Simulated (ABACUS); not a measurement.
## NiHg under changes of volume

One of the cells (13.980 Å³/atom); the others are scaled copies at fixed shape and fractional positions:

```
CELL_PARAMETERS angstrom
2.98399 0.00000 0.00000
0.00000 2.98399 0.00000
0.00000 0.00000 3.14000
ATOMIC_POSITIONS crystal
Hg 0.00000 0.00000 0.00000
Ni 0.50000 0.50000 0.50000
```

* Program: ABACUS 3.10.1
* Functional: PBE
* Potentials or basis: PseudoDojo NC SR 0.4.1 PBE standard
* Cutoff: 1361 eV
* Density cutoff: 5442 eV
* Basis: DZP LCAO (the cutoffs set its grid)
* k mesh: 9 × 9 × 9
* Occupations: fermi-dirac, width 0.05 eV
* Spin: collinear spin, ferromagnetic start
* Starting moments: [0.0, 1.0] μB

| volume (Å³/atom) | energy over the lowest point (meV/atom) | pressure (GPa) |
| --- | --- | --- |
| 13.141 | 206.59 | 34.5 |
| 13.420 | 151.75 | 28.8 |
| 13.700 | 106.17 | 23.6 |
| 13.980 | ? | ? |
| 14.259 | 39.61 | 15.0 |
| 14.539 | 16.84 | 11.4 |
| 14.818 | 0.00 | 8.1 |

What does the run at 13.980 Å³/atom give?

Energy over the lowest point 69.14 meV/atom; pressure 19.1 GPa.

Worked out: A Birch-Murnaghan fit of order 3 (a polynomial in V^(-2/3)) to the other rows has no minimum within the range. It gives 69.09 meV/atom at 13.980 Å³/atom, against the run's 69.14, and -dE/dV = 19.0 GPa, against 19.1.

Energies are extrapolated to zero smearing.

Caveats: the atomic orbitals were generated for these runs and aren't a published set; the basis of atomic orbitals isn't converged, which shifts pressures, moduli and gaps.

Run times: 7 timed runs behind this (PBE equation of state; inputs of 2 atoms) took 17 to 20 s of wall time each (median 18 s), on 4 MPI ranks of Intel Xeon at 2.6 GHz (Ice Lake). Launch command: `OMP_NUM_THREADS=1 mpirun -np 4 abacus > log`. The hosts were shared, so the times are rough.
